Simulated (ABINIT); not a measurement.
The system is SrC2.

```xyz
3
Lattice="-2.0572 2.0572 3.3830 2.0572 -2.0572 3.3830 2.0572 2.0572 -3.3830" Properties=species:S:1:pos:R:3 pbc="T T T"
Sr    0.0000    0.0000    0.0000
C     0.0000    0.0000    3.9784
C     0.0000    0.0000    2.7876
```

Base run:

| Item | Value |
| --- | --- |
| Program | ABINIT 10.8.3 (patched build) |
| Functional | PBEsol |
| Potentials or basis | PseudoDojo NC SR PBEsol v0.4.1 standard |
| Cutoff | 1116 eV |
| k mesh | 9 × 9 × 9 |
| Occupations | fermi-dirac, width 0.05 eV |
| Spin | no spin polarisation |

Its results: band gap on the k mesh 1.84 eV, indirect (least direct gap 2.61 eV); pressure 5.2 GPa; largest force 6.851 eV/Å.

Q: The run is repeated on the same cell with these changes: functional from PBEsol to r2SCAN; potentials or basis from PseudoDojo NC SR PBEsol v0.4.1 standard to JTH PAW PBE v2.0; cutoff from 1116 eV to 626 eV. What comes out?

A: Band gap on the k mesh 2.22 eV, indirect (least direct gap 2.98 eV); pressure 7.3 GPa; largest force 6.201 eV/Å.

Caveats: forces of over 1 eV/Å show positions far from the minimum, so gaps and moduli don't describe the material at rest (some runs); the atomic spheres overlap (some runs); the PAW data sets were made with another functional, which shifts forces and pressure a little (some runs).

A k mesh can miss the band edges.

Wall-clock times with 3 atoms in the input: PBEsol band structure, 77 s; r2SCAN band structure, 2 min. They ran on 4 MPI ranks of Arm Neoverse V2. Launch command: `mpirun --bind-to none -np 4 abinit run.abi > log 2>&1`. The times give a sense of scale, and aren't a controlled comparison. The hosts were shared with other jobs, which can slow a run.
